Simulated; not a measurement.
## Convergence of BeSe

```
Be Se
1.0
     0.00000    2.53500    2.53500
     2.53500    0.00000    2.53500
     2.53500    2.53500    0.00000
Be Se
1 1
Direct
  0.00000 0.00000 0.00000
  0.75000 0.75000 0.75000
```

Atom numbers follow the list: Be1, Se2.

Conventional cell: a = 5.070 Å, b = 5.070 Å, c = 5.070 Å, α = 90.00°, β = 90.00°, γ = 90.00°. Around Be (atom 1) lie 4 Se at 2.20 Å. Around Se (atom 2) lie 4 Be at 2.20 Å.

The geometry is COD entry 9008837, unchecked; take it as a test cell. It differs from other determinations.

The calculation used an electronic-structure code, DFT, PBE, all-electron LAPW, scalar-relativistic.

The runs use a Γ-centred 10×10×10 k mesh, Fermi–Dirac smearing of 0.02 eV, basis error target 1 meV/atom, no spin polarisation. One setting is then changed at a time.

```csv
LAPW cutoff (eV),free energy less the base's (meV/atom),P (GPa),gap on the mesh (eV)
258 (base),0.0,5.35,2.535
90,?,7.10,2.548
150,11.0,?,2.536
400,-0.4,5.34,2.535
500,-0.4,5.34,2.535
```

**Question.** What belongs in the row "150", column "P (GPa)"?

**Answer.** 5.55.

**Question.** Fill in "free energy less the base's (meV/atom)" for the row "90".

**Answer.** 119.

Timing: 5 timed runs behind this (inputs of 2 atoms) needed 6.1 to 31 s of wall time each (median 12 s), on one thread of Arm Neoverse V1 (where recorded). Launch command of the longest: `dft run input.yaml --threads 1 --pin off --max-ram 2048MiB --backend cpu --events-out ev --progress --plain --runs-dir out`. Some hosts were shared, and the program was a development build.
